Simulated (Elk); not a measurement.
**Si: strain and displacement**

```
CELL_PARAMETERS angstrom
3.83132 0.00000 0.00000
-1.91566 3.31802 0.00000
0.00000 0.00000 6.33262
ATOMIC_POSITIONS crystal
Si 0.33333 0.66667 0.06301
Si 0.66667 0.33333 0.56301
Si 0.33333 0.66667 0.43699
Si 0.66667 0.33333 0.93699
```

Atom numbers follow the list: Si1, Si2, Si3, Si4.

The conventional cell has a = 3.831 Å, b = 3.831 Å, c = 6.333 Å, α = 90.00°, β = 90.00°, γ = 120.00°. Si (atom 1) has 4 Si at 2.35 to 2.37 Å as nearest neighbours.

Structure from Materials Project entry mp-165 (possibly hypothetical), not relaxed further.

Theory: DFT, PBE, all-electron APW+lo, Dirac cores, scalar-relativistic bands (Elk 11.2.3 with local patches).

Settings: a Γ-centred 7×7×4 k mesh, Fermi–Dirac smearing of 0.0136 eV, R·Kmax = 8 on the mean sphere radius, lmax = 10, no spin polarisation; local orbitals for empty d or f shells were added to the species files; no run of a second program bears this one out, and levels, gaps and moments can depend on Elk's basis and start.

Semilocal functionals give too small gaps.

x, y and z are the Cartesian axes of the cell as listed; fractional coordinates follow a strain, and an engineering shear is twice the off-diagonal strain component.

Vzz stands for the principal value of largest size of the field-gradient tensor, whatever its axis.

Q: With this change (equal xy, yz and zx engineering shear strains of -3 %), what becomes of the field gradients and gap?

A: Vzz in 10²¹ V/m²: Si1 0.44 → -1.14 (η = 0.21), Si2 0.44 → -0.55 (η = 0.88); gap on the k mesh 0.48 → 0.22 eV.

Q: With this change (equal xy, yz and zx engineering shear strains of -1 %), what becomes of the field gradients and gap?

A: Vzz in 10²¹ V/m²: Si1 0.44 → -0.50 (η = 0.89), Si2 0.44 → 0.45 (η = 0.46); gap on the k mesh 0.48 → 0.40 eV.

Q: With this change (equal xy, yz and zx engineering shear strains of +2 %), what becomes of the field gradients and gap?

A: Vzz in 10²¹ V/m²: Si1 0.44 → -0.74 (η = 0.84), Si2 0.44 → 0.47 (η = 0.90); gap on the k mesh 0.48 → 0.34 eV.

With equal xy, yz and zx engineering shear strains of -2 %: Vzz in 10²¹ V/m²: Si1 0.44 → -0.81 (η = 0.35), Si2 0.44 → 0.47 (η = 0.86); gap on the k mesh 0.48 → 0.32 eV.

Q: With this change (equal xy, yz and zx engineering shear strains of +3 %), what becomes of the field gradients and gap?

A: Vzz in 10²¹ V/m²: Si1 0.44 → -1.00 (η = 0.89), Si2 0.44 → -0.56 (η = 0.79); gap on the k mesh 0.48 → 0.26 eV.

Time and hardware: 6 timed runs behind this (inputs of 4 atoms) took 2.2 to 4.8 min of wall time each (median 4.4 min), on one thread of Arm Neoverse V2 or Intel Xeon Platinum 8488C (Sapphire Rapids). Launch command: `OMP_NUM_THREADS=1 elk`. The hosts were shared with other jobs.
